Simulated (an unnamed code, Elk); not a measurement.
**Where the states of YTl lie**

```cif
data_structure
_symmetry_space_group_name_H-M 'Pm-3m'
_symmetry_Int_Tables_number 221
_cell_length_a 3.7510
_cell_length_b 3.7510
_cell_length_c 3.7510
_cell_angle_alpha 90.000
_cell_angle_beta 90.000
_cell_angle_gamma 90.000
_cell_volume 52.78
loop_
_atom_site_label
_atom_site_type_symbol
_atom_site_symmetry_multiplicity
_atom_site_Wyckoff_symbol
_atom_site_fract_x
_atom_site_fract_y
_atom_site_fract_z
_atom_site_occupancy
Y1 Y 1 b 0.50000 0.50000 0.50000 1
Tl1 Tl 1 a 0.00000 0.00000 0.00000 1
```

The runs use the primitive cell with vectors (3.751, 0.000, 0.000), (0.000, 3.751, 0.000), (0.000, 0.000, 3.751) Å, to which the k mesh refers.

Symmetry: Pm-3m, No. 221, cubic system. The conventional cell has a = 3.751 Å, b = 3.751 Å, c = 3.751 Å, α = 90.00°, β = 90.00°, γ = 90.00°. Y (site symmetry m-3m) has 8 Tl at 3.25 Å as nearest neighbours. Tl (site symmetry m-3m) has 8 Y at 3.25 Å as nearest neighbours.

The cell is COD entry 1527195, as deposited and not checked against the literature; nothing was relaxed.

No spin–orbit coupling, which matters for the heavy atoms here.

These are results of DFT, PBE, all-electron APW+lo, Dirac cores, scalar-relativistic bands in Elk 11.2.3 with local patches, not measurements.

The runs use a Γ-centred 8×8×8 k mesh, Fermi–Dirac smearing of 0.0272 eV, R·Kmax = 8 on the mean sphere radius, lmax = 10, no spin polarisation; the unnamed code's LAPW agrees with Elk's plain run of this crystal in finding no gap (where the two part, Elk's levels and gaps are left out).

States per eV and cell, averaged over 0.4 eV, from -12.1 to 6.6 eV, with energies (bin centres) from the Fermi level; empty bins are left out. The partial columns, the largest 4 alone, are parts inside the muffin-tin spheres by angular momentum, or the part between the spheres (interstitial), summed over atoms of an element.

| E (eV) | total | Tl d | interstitial | Y d | Tl p |
| --- | --- | --- | --- | --- | --- |
| -12.0 | 3.14 | 3.00 | 0.12 | 0.00 | 0.00 |
| -11.6 | 16.42 | 15.81 | 0.54 | 0.02 | 0.00 |
| -11.2 | 6.38 | 6.19 | 0.18 | 0.01 | 0.00 |
| -8.9 | 0.07 | 0.00 | 0.03 | 0.00 | 0.00 |
| -8.5 | 0.20 | 0.00 | 0.08 | 0.00 | 0.00 |
| -8.1 | 0.32 | 0.00 | 0.13 | 0.00 | 0.00 |
| -7.7 | 0.44 | 0.00 | 0.17 | 0.00 | 0.01 |
| -7.4 | 0.69 | 0.01 | 0.25 | 0.01 | 0.01 |
| -7.0 | 1.11 | 0.01 | 0.38 | 0.02 | 0.01 |
| -6.6 | 1.19 | 0.02 | 0.39 | 0.04 | 0.01 |
| -6.2 | 0.69 | 0.01 | 0.22 | 0.03 | 0.01 |
| -5.8 | 0.29 | 0.00 | 0.09 | 0.01 | 0.01 |
| -5.4 | 0.14 | 0.00 | 0.04 | 0.01 | 0.00 |
| -5.0 | 0.06 | 0.00 | 0.01 | 0.00 | 0.00 |
| -4.7 | 0.01 | 0.00 | 0.00 | 0.00 | 0.00 |
| -4.3 | 0.01 | 0.00 | 0.00 | 0.00 | 0.00 |
| -3.9 | 0.07 | 0.00 | 0.04 | 0.00 | 0.02 |
| -3.5 | 0.23 | 0.00 | 0.14 | 0.01 | 0.05 |
| -3.1 | 0.42 | 0.00 | 0.24 | 0.03 | 0.09 |
| -2.7 | 0.66 | 0.01 | 0.37 | 0.05 | 0.15 |
| -2.3 | 1.50 | 0.02 | 0.82 | 0.18 | 0.36 |
| -2.0 | 1.71 | 0.02 | 0.91 | 0.23 | 0.42 |
| -1.6 | 1.14 | 0.02 | 0.59 | 0.18 | 0.28 |
| -1.2 | 1.24 | 0.02 | 0.63 | 0.21 | 0.30 |
| -0.8 | 1.23 | 0.03 | 0.62 | 0.26 | 0.26 |
| -0.4 | 1.39 | 0.04 | 0.67 | 0.42 | 0.20 |
| 0.0 | 1.10 | 0.03 | 0.51 | 0.39 | 0.12 |
| 0.4 | 1.86 | 0.04 | 0.84 | 0.65 | 0.19 |
| 0.7 | 2.89 | 0.05 | 1.26 | 1.10 | 0.30 |
| 1.1 | 2.03 | 0.03 | 0.82 | 0.80 | 0.29 |
| 1.5 | 1.97 | 0.05 | 0.80 | 0.77 | 0.25 |
| 1.9 | 1.02 | 0.03 | 0.40 | 0.42 | 0.10 |
| 2.3 | 1.75 | 0.08 | 0.64 | 0.91 | 0.06 |
| 2.7 | 2.52 | 0.10 | 0.88 | 1.35 | 0.08 |
| 3.1 | 1.76 | 0.06 | 0.59 | 0.92 | 0.07 |
| 3.4 | 1.46 | 0.05 | 0.43 | 0.80 | 0.04 |
| 3.8 | 1.82 | 0.03 | 0.49 | 1.01 | 0.07 |
| 4.2 | 1.55 | 0.02 | 0.38 | 0.90 | 0.08 |
| 4.6 | 1.98 | 0.02 | 0.47 | 1.20 | 0.14 |
| 5.0 | 1.88 | 0.03 | 0.46 | 1.10 | 0.16 |
| 5.4 | 0.85 | 0.02 | 0.23 | 0.42 | 0.10 |
| 5.8 | 0.66 | 0.02 | 0.22 | 0.24 | 0.09 |
| 6.1 | 1.26 | 0.05 | 0.46 | 0.42 | 0.14 |
| 6.5 | 1.68 | 0.07 | 0.61 | 0.52 | 0.26 |

(1) Which of the resolved shells contributes most within 0.3 eV of the Fermi level?

(2) Where is the centre of the filled Tl d states between -15 eV and the top of the filled states?

Results:

(1) Y d, with 35 % of all states there; Tl p follows with 11 %.

(2) -11.47 eV from the Fermi level.

Wall time of the runs with 2 atoms in the input: unnamed code, 32 s on one thread (processor not recorded). The unnamed code was a development build.
